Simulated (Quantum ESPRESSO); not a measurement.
Wanted: the native input for a Quantum ESPRESSO 7.5 run.

* Task: dielectric tensor
* Functional: BLYP
* Potentials or basis: unnamed-code NC SR PBE
* Cutoff: 1252 eV
* Density cutoff: 5007 eV
* k mesh: 4 × 4 × 4, shifted
* Occupations: fermi-dirac, width 0.05 eV
* Spin: no spin polarisation
* Mixing beta: 0.5
* Most SCF iterations: 120
* SCF threshold: 8e-10 Ry

The system is Cu3N.

```
Cu N
1.0
     3.80700    0.00000    0.00000
     0.00000    3.80700    0.00000
     0.00000    0.00000    3.80700
Cu N
3 1
Direct
  0.00000 0.00000 0.50000
  0.00000 0.50000 0.00000
  0.50000 0.00000 0.00000
  0.00000 0.00000 0.00000
```

The input as run:

pw.in

```
&CONTROL
  calculation = 'scf'
  prefix = 'pwscf'
  outdir = './tmp'
  pseudo_dir = './pseudo'
  tprnfor = .true.
  tstress = .true.
  disk_io = 'low'
/
&SYSTEM
  ibrav = 0
  A = 3.807
  nat = 4
  ntyp = 2
  ecutwfc = 92
  nbnd = 42
  input_dft = 'blyp'
  occupations = 'smearing'
  smearing = 'fd'
  degauss = 0.00367493
/
&ELECTRONS
  conv_thr = 8d-10
  electron_maxstep = 120
  mixing_beta = 0.5
/
ATOMIC_SPECIES
Cu    63.5460 Cu.upf
N     14.0070 N.upf
CELL_PARAMETERS alat
   1.0000000000    0.0000000000    0.0000000000
   0.0000000000    1.0000000000    0.0000000000
   0.0000000000    0.0000000000    1.0000000000
ATOMIC_POSITIONS alat
Cu     0.0000000000    0.0000000000    0.5000000000
Cu     0.0000000000    0.5000000000    0.0000000000
Cu     0.5000000000    0.0000000000    0.0000000000
N      0.0000000000    0.0000000000    0.0000000000
K_POINTS automatic
4 4 4 1 1 1
```

gamma.in

```
&CONTROL
  calculation = 'bands'
  prefix = 'pwscf'
  outdir = './tmp'
  pseudo_dir = './pseudo'
  disk_io = 'low'
  verbosity = 'high'
/
&SYSTEM
  ibrav = 0
  A = 3.807
  nat = 4
  ntyp = 2
  ecutwfc = 92
  nbnd = 42
  input_dft = 'blyp'
  occupations = 'smearing'
  smearing = 'fd'
  degauss = 0.00367493
/
&ELECTRONS
  conv_thr = 1d-08
  electron_maxstep = 120
  mixing_beta = 0.5
  diago_full_acc = .true.
  startingwfc = 'random'
/
ATOMIC_SPECIES
Cu    63.5460 Cu.upf
N     14.0070 N.upf
CELL_PARAMETERS alat
   1.0000000000    0.0000000000    0.0000000000
   0.0000000000    1.0000000000    0.0000000000
   0.0000000000    0.0000000000    1.0000000000
ATOMIC_POSITIONS alat
Cu     0.0000000000    0.0000000000    0.5000000000
Cu     0.0000000000    0.5000000000    0.0000000000
Cu     0.5000000000    0.0000000000    0.0000000000
N      0.0000000000    0.0000000000    0.0000000000
K_POINTS crystal
1
0.0 0.0 0.0 1
```

scf2.in

```
&CONTROL
  calculation = 'scf'
  prefix = 'pwscf'
  outdir = './tmp'
  pseudo_dir = './pseudo'
  tprnfor = .true.
  tstress = .true.
  disk_io = 'low'
/
&SYSTEM
  ibrav = 0
  A = 3.807
  nat = 4
  ntyp = 2
  ecutwfc = 92
  nbnd = 42
  input_dft = 'blyp'
  occupations = 'fixed'
/
&ELECTRONS
  conv_thr = 1d-13
  electron_maxstep = 120
  mixing_beta = 0.5
  startingpot = 'file'
/
ATOMIC_SPECIES
Cu    63.5460 Cu.upf
N     14.0070 N.upf
CELL_PARAMETERS alat
   1.0000000000    0.0000000000    0.0000000000
   0.0000000000    1.0000000000    0.0000000000
   0.0000000000    0.0000000000    1.0000000000
ATOMIC_POSITIONS alat
Cu     0.0000000000    0.0000000000    0.5000000000
Cu     0.0000000000    0.5000000000    0.0000000000
Cu     0.5000000000    0.0000000000    0.0000000000
N      0.0000000000    0.0000000000    0.0000000000
K_POINTS automatic
4 4 4 1 1 1
```

ph.in

```
dielectric of Cu3N
&INPUTPH
  prefix = 'pwscf'
  outdir = './tmp'
  tr2_ph = 1d-18
  fildyn = 'dyn'
  niter_ph = 90
  alpha_mix(1) = 0.7
  epsil = .true.
  trans = .false.
  zeu = .true.
/
0.0000000000 0.0000000000 0.0000000000
```

Potentials or basis: unnamed-code NC SR PBE.

Launch:

```sh
$ OMP_NUM_THREADS=1 pw.x -in pw.in > pw.out
$ OMP_NUM_THREADS=1 pw.x -in gamma.in > gamma.out
$ OMP_NUM_THREADS=1 pw.x -in scf2.in > scf2.out
$ OMP_NUM_THREADS=1 ph.x -in ph.in > ph.out
```

Results of the run:

- Pressure: 7.3 GPa
- Electronic dielectric tensor (diagonal): 8.61
- Born charges (mean of the diagonal): Cu +0.43; N -1.01 e

Caveat: the mesh is thin for the dielectric tensor, Born charges and intensities, which usually come out too large; the potentials were made for another functional, which shifts forces and pressure; the cell is more than 3 GPa from zero pressure, which shifts response properties; the Born charges break their sum rule by 0.28 e, a sign of too thin a mesh.

It took 7.5 min on 1 thread of Intel(R) Xeon(R) Processor @ 2.50GHz (Skylake/Cascade Lake), with other jobs on the host, peak memory 0.13 GiB.
